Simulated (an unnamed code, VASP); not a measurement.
## RbCl in VASP and in the unnamed code

```
Rb Cl
1.0
     4.11843    0.00000    0.00000
     0.00000    4.11843    0.00000
     0.00000    0.00000    3.97750
Rb Cl
1 1
Direct
  0.00000 0.00000 0.00000
  0.50000 0.50000 0.50000
```

Change from the starting cell: biaxial strain in the a-b plane, c and atoms relaxed: +3.0 %.

Alike in both runs: functional PBE; k mesh 6 × 6 × 6; occupations gaussian, width 0.02 eV; no spin polarisation.

The unnamed code relaxed the structure, and its values are those at the end. VASP's run is a single point on that final structure, the one shown.

|  | VASP | unnamed code |
| --- | --- | --- |
| version | VASP 6.6.1 | unnamed code |
| potentials or method | VASP PAW PBE potentials, release 64 (Rb_sv, Cl) | scalar-relativistic, plane waves, PAW |
| plane-wave cutoff (eV) | 520 | 420 |
| valence electrons in the cell | 16 | 16 |

|  | VASP | unnamed code | unnamed code less VASP |
| --- | --- | --- | --- |
| gap on the k mesh at the Fermi level (eV) | 4.45 | 4.45 | 0.000 |
| least direct gap on the mesh (eV) | 4.54 | 4.54 | 0.000 |
| pressure (GPa) | -0.7 | -0.7 | 0.00 |

The functional is the same, so the differences come from potentials, cutoffs and numerics.

A k mesh can miss the band edges.
